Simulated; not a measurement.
Calculated with an electronic-structure code: ZrVF$_{6}$, relaxation

The command:

```bash
dft run input.yaml --threads 2 --pin off --max-ram 2560MiB --backend cpu --events-out ev --progress --plain --runs-dir out
```

input.yaml:

```yaml
crystal:
  lattice:
    - [0.0, 4.110982, 4.110982]
    - [4.110982, 0.0, 4.110982]
    - [4.110982, 4.110982, 0.0]
  atoms:
    - { symbol: F, position: [0.24575, 0.75425, 0.24575] }
    - { symbol: F, position: [0.24575, 0.75425, 0.75425] }
    - { symbol: F, position: [0.75425, 0.24575, 0.75425] }
    - { symbol: F, position: [0.75425, 0.24575, 0.24575] }
    - { symbol: F, position: [0.24575, 0.24575, 0.75425] }
    - { symbol: F, position: [0.75425, 0.75425, 0.24575] }
    - { symbol: Zr, position: [0.0, 0.0, 0.0] }
    - { symbol: V, position: [0.5, 0.5, 0.5] }
  symmetry: { tolerance: 0.0003 }
kpoints:
  mp_grid: { grid: [7, 7, 7], shift: [0, 0, 0] }
magnetization:
  spin_polarized: false
scf:
  occupations: { method: fermi_dirac }
  lower_state_search: "off"
hamiltonian:
  pseudopotentials: { kind: paw }
  xc: pbe
basis:
  ecutwfc: 420
  fft_grid_basis: typed
relax:
  max_steps: 60
  cell: { p_target: 0.0 }
output:
  forces: true
  stress: true
  eigenvalues: true
  bader: true
  populations: true
  elf: true
  write_potential: true
  volumetric_format: npy
  dos:
    e_range: [-12, 8]
    de: 0.05
    projected: { site_lists: { F: [F], V: [V], Zr: [Zr] } }
  write_density: true
checkpoint:
  read: saved_state
```

Origin of the cell: a database entry, scaled a little.

The smearing width isn't typed, so it takes its default of 0.1 eV.

The saved state is a converged single point of the same cell.

Steps («new basis» is an SCF on plane waves selected anew at the same cell):

```csv
step,ΔF (meV/atom),max force component (eV/Å),P (GPa),volume (Å³),SCF iterations,step was
1,0.0,0.901,-0.87,138.95,5,accepted
2,-16.3,0.465,-1.22,137.28,7,accepted
3,-25.3,0.027,1.48,131.60,7,accepted
4,-25.8,0.012,0.61,132.81,6,accepted
5,-25.7,0.002,0.02,133.67,6,accepted
6,-24.0,0.001,-0.22,133.67,7,new basis
7,-24.2,0.000,0.00,133.36,6,accepted
8,-24.0,0.000,-0.01,133.36,7,new basis
```

Before:

Space group Fm-3m (No. 225); the run's cell has a = 5.814 Å, b = 5.814 Å, c = 5.814 Å, α = 60.00°, β = 60.00°, γ = 60.00°. Shortest distances: F–Zr 2.02 Å, F–V 2.09 Å, F–F 2.86 Å.

After:

Space group Fm-3m (No. 225); the run's cell has a = 5.735 Å, b = 5.735 Å, c = 5.735 Å, α = 60.00°, β = 60.00°, γ = 60.00°. Shortest distances: F–V 2.00 Å, F–Zr 2.05 Å, F–F 2.83 Å.

```yaml
crystal:
  lattice:
    - [0.00000, 4.05504, 4.05504]
    - [4.05504, 0.00000, 4.05504]
    - [4.05504, 4.05504, 0.00000]
  atoms:
    - { symbol: F, position: [0.25332, 0.74668, 0.25332] }
    - { symbol: F, position: [0.25332, 0.74668, 0.74668] }
    - { symbol: F, position: [0.74668, 0.25332, 0.74668] }
    - { symbol: F, position: [0.74668, 0.25332, 0.25332] }
    - { symbol: F, position: [0.25332, 0.25332, 0.74668] }
    - { symbol: F, position: [0.74668, 0.74668, 0.25332] }
    - { symbol: Zr, position: [0.00000, 0.00000, 0.00000] }
    - { symbol: V, position: [0.50000, 0.50000, 0.50000] }
```

| Property | Result |
| --- | --- |
| Free energy lowered by | 24.0 meV/atom |
| Volume change | -4.03 % |
| Final pressure | -0.01 GPa |
| Relaxation steps listed | 8 |
| Formation energy (elements under the same functional, gases as molecules, uncorrected) | -3.102 eV/atom |

Caveats: no spin polarisation, so a magnetic state may lie lower; the relaxation held the start's symmetry, so the end may be a saddle point.

Time: 62 s on 2 threads of Arm Neoverse V1 (shared host), peak memory 0.49 GiB, from a saved density.
